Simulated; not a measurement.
LaN: from pressures at one cell to lattice constants

```cif
data_structure
_symmetry_space_group_name_H-M 'Fm-3m'
_symmetry_Int_Tables_number 225
_cell_length_a 5.3006
_cell_length_b 5.3006
_cell_length_c 5.3006
_cell_angle_alpha 90.000
_cell_angle_beta 90.000
_cell_angle_gamma 90.000
_cell_volume 148.93
loop_
_atom_site_label
_atom_site_type_symbol
_atom_site_symmetry_multiplicity
_atom_site_Wyckoff_symbol
_atom_site_fract_x
_atom_site_fract_y
_atom_site_fract_z
_atom_site_occupancy
La1 La 4 a 0.00000 0.00000 0.00000 1
N1 N 4 b 0.50000 0.00000 0.00000 1
```

The runs use the primitive cell with vectors (0.000, 2.650, 2.650), (2.650, 0.000, 2.650), (2.650, 2.650, 0.000) Å, to which the k mesh refers.

The cell is the one relaxed in the Materials Project (mp-256), not relaxed further here; entries there can be hypothetical.

Spin–orbit coupling is left out, though it moves levels of the heavy atoms by tenths of an eV or more.

All-electron LAPW, scalar-relativistic.

Numerical set-up: a Γ-centred 12×12×12 k mesh, Fermi–Dirac smearing of 0.05 eV, basis error target 0.5 meV/atom, no spin polarisation.

With r²SCAN, a Birch–Murnaghan fit over five volumes gives V0 = 18.67 Å³/atom, B0 = 130.0 GPa and B0′ = 3.88. At the listed cell (18.62 Å³/atom) the functionals give these pressures:

```json
{"functional": "r²SCAN", "P (GPa)": "0.38"}
{"functional": "LDA", "P (GPa)": "-6.01"}
{"functional": "PBEsol", "P (GPa)": "-3.41"}
{"functional": "PBE", "P (GPa)": "0.72"}
```

Q: Taking the stiffness at this cell, B = B0 + B0′P = 131.5 GPa, to hold for all functionals, estimate each one's zero-pressure volume for this shape.

A: Murnaghan's form from the cell, V0 = V (1 − B0′P/B)^(−1/B0′), gives LDA 17.85, PBEsol 18.16, PBE 18.72 Å³/atom, against 18.67 for r²SCAN; in length, LDA -1.5 %, PBEsol -0.9 %, PBE +0.1 % from r²SCAN. Each functional's own stiffness differs, by 20 to 30 % at times, and the shifts of volume are uncertain by as much.

Cost: 8 timed runs behind this (inputs of 2 atoms) took 15 to 20 s of wall time each (median 17 s), on one thread (processor not recorded). Launch command of the longest: `dft run input.yaml --threads 1 --pin off --max-ram 2048MiB --backend cpu --events-out ev --progress --plain --runs-dir out`. The program was a development build.
